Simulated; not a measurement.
## How far is PAW off for RbAlF₄?

```
CELL_PARAMETERS angstrom
3.65860 0.00000 0.00000
0.00000 3.65860 0.00000
0.00000 0.00000 6.30610
ATOMIC_POSITIONS crystal
Rb 0.50000 0.50000 0.50000
Al 0.00000 0.00000 0.00000
F 0.50000 0.00000 0.00000
F 0.00000 0.50000 0.00000
F 0.00000 0.00000 0.27700
F 0.00000 0.00000 0.72300
```

Atom numbers follow the list: Rb1, Al2, F3, F4, F5, F6.

The cell is COD entry 1000453, as deposited and not checked against the literature; nothing was relaxed.

Levels of theory: DFT, PBE, PAW with the program's default frozen-core files, scalar-relativistic; DFT, PBE, all-electron LAPW, scalar-relativistic.

For PAW: a Γ-centred 6×6×3 k mesh, Fermi–Dirac smearing of 0.02 eV, cutoff 420 eV, no spin polarisation. LAPW targets a basis error of 1 meV/atom. The runs share mesh, smearing and spin set-up. Plane-wave (PAW) pressures include the program's estimate of the Pulay term.

Stress and pressure are positive in compression.

Levels count from the top of the valence band.

PAW results:

| quantity | PAW |
| --- | --- |
| pressure (GPa) | 4.52 |
| stress xx (GPa) | 3.97 |
| stress zz (GPa) | 5.60 |
| force on F5, z (eV/Å) | 0.688 |
| band gap (eV) | 7.168 |
| highest filled level at R (eV) | -0.200 |
| lowest empty level at R (eV) | 9.621 |
| highest filled level at A (eV) | -0.005 |
| lowest empty level at A (eV) | 10.379 |
| highest filled level at Z (eV) | -0.504 |
| lowest empty level at Z (eV) | 8.562 |

Q: What does all-electron LAPW give for the same quantities?

A: 
```csv
quantity,LAPW
pressure (GPa),4.57
stress xx (GPa),3.99
stress zz (GPa),5.73
"force on F5, z (eV/Å)",0.707
band gap (eV),7.165
highest filled level at R (eV),-0.200
lowest empty level at R (eV),9.619
highest filled level at A (eV),-0.004
lowest empty level at A (eV),10.371
highest filled level at Z (eV),-0.505
lowest empty level at Z (eV),8.556
```

Of two timed runs behind this (inputs of 6 atoms), the shorter took 18 s of wall time and the longer 25 s, on 2 threads (processor not recorded). The program was a development build.
